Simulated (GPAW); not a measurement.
The system is LiO.

```xyz
2
Lattice="2.6716 0.0000 0.0000 0.0000 2.6716 0.0000 0.0000 0.0000 2.1319" Properties=species:S:1:pos:R:3 pbc="T T T"
O     1.3358    1.3358    1.0659
Li    0.0000    0.0000    0.0000
```

The cell comes from a database or a generator and needn't be the stable form of this composition.

Base run:

| Item | Value |
| --- | --- |
| Program | GPAW 26.7.0 |
| Functional | revPBE |
| Potentials or basis | the program's PAW data sets (release 1.2.1) made for this functional |
| Cutoff | 800 eV |
| Basis | pw |
| k mesh | 10 × 10 × 12 |
| Occupations | fermi-dirac, width 0.05 eV |
| Spin | no spin polarisation |

Its results: pressure 3.8 GPa.

Task: After a change of settings the same cell gave: pressure -8.7 GPa. Which change was it?
A. functional from revPBE to LDA
B. functional from revPBE to PBEsol; potentials or basis from the program's PAW data sets (release 1.2.1) made for this functional to PAW data sets generated in the run's folder for this functional
C. functional from revPBE to BLYP; potentials or basis from the program's PAW data sets (release 1.2.1) made for this functional to PAW data sets generated in the run's folder for this functional

Result: A.

LDA binds more tightly than revPBE, so the same cell stands under less pressure.

Caveats: an odd number of electrons without spin polarisation forces a metal; a magnetic or distorted state may lie lower.

Runs at the PBE level aren't shown here.

Wall times with 2 atoms in the input: BLYP band structure, 14 s; LDA band structure, 14 s; revPBE band structure, 15 s; PBEsol band structure, 16 s. They ran on one thread of Intel Xeon 6975P-C (Granite Rapids). This isn't a like-for-like benchmark. The hosts were shared with other jobs, which can slow a run.
